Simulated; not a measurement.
All cells below were computed with PBE (plane-wave PAW, no spin polarisation, atoms fixed as given).

Problem. Rank them by formation energy per atom at these unrelaxed geometries, against the elements' usual phases, most negative first.
A.
AlAu (420 eV, 5×8×5 mesh on the cell that ran, as a rule the primitive one, fermi-dirac 0.1 eV)
```
Al Au
1.0
     6.33682    0.00000    0.00000
     0.00000    3.29584    0.00000
    -0.34307    0.00000    6.25375
Al Au
4 4
Direct
  0.31800 0.25000 0.92110
  0.68200 0.75000 0.07890
  0.82150 0.25000 0.54920
  0.17850 0.75000 0.45080
  0.47370 0.25000 0.30920
  0.52630 0.75000 0.69080
  0.00760 0.25000 0.18710
  0.99240 0.75000 0.81290
```
B.
CaZn2As2 (420 eV, 6×6×4 mesh on the cell that ran, as a rule the primitive one, methfessel-paxton 0.112 eV)
Space group P-3m1 (No. 164). a = 4.269 Å, b = 4.269 Å, c = 7.014 Å, α = 90.00°, β = 90.00°, γ = 120.00°
| atom | site | symmetry | x | y | z |
| --- | --- | --- | --- | --- | --- |
| Ca | 1a | -3m. | 0.0000 | 0.0000 | 0.0000 |
| Zn | 2d | 3m. | 0.6667 | 0.3333 | 0.6342 |
| As | 2d | 3m. | 0.6667 | 0.3333 | 0.2507 |
C.
NaAg2 (420 eV, 7×7×7 mesh on the cell that ran, as a rule the primitive one, fermi-dirac 0.1 eV)
```
Ag Na
1.0
     0.00000    4.00372    4.00372
     4.00372    0.00000    4.00372
     4.00372    4.00372    0.00000
Ag Na
4 2
Direct
  0.62500 0.62500 0.62500
  0.12500 0.62500 0.62500
  0.62500 0.62500 0.12500
  0.62500 0.12500 0.62500
  0.00000 0.00000 0.00000
  0.25000 0.25000 0.25000
```

Solution. B (-0.65 eV), A (-0.37 eV), C (-0.10 eV).

Origins: CaZn2As2, a known structure type with other elements, at an estimated volume; AlAu, a database entry at a rescaled volume; NaAg2, a database entry at a rescaled volume. Caveats for one or more cells: the gap is not wide against the smearing.

Timing: 3 timed runs behind this (inputs of 5 to 8 atoms) took 40 s to 2.1 min of wall time each, on one thread of Arm Neoverse V1. Launch command: `dft run input.yaml --threads 1 --pin off --max-ram 2560MiB --backend cpu --events-out ev --progress --plain --runs-dir out`. The hosts were shared, and the program was a development build.
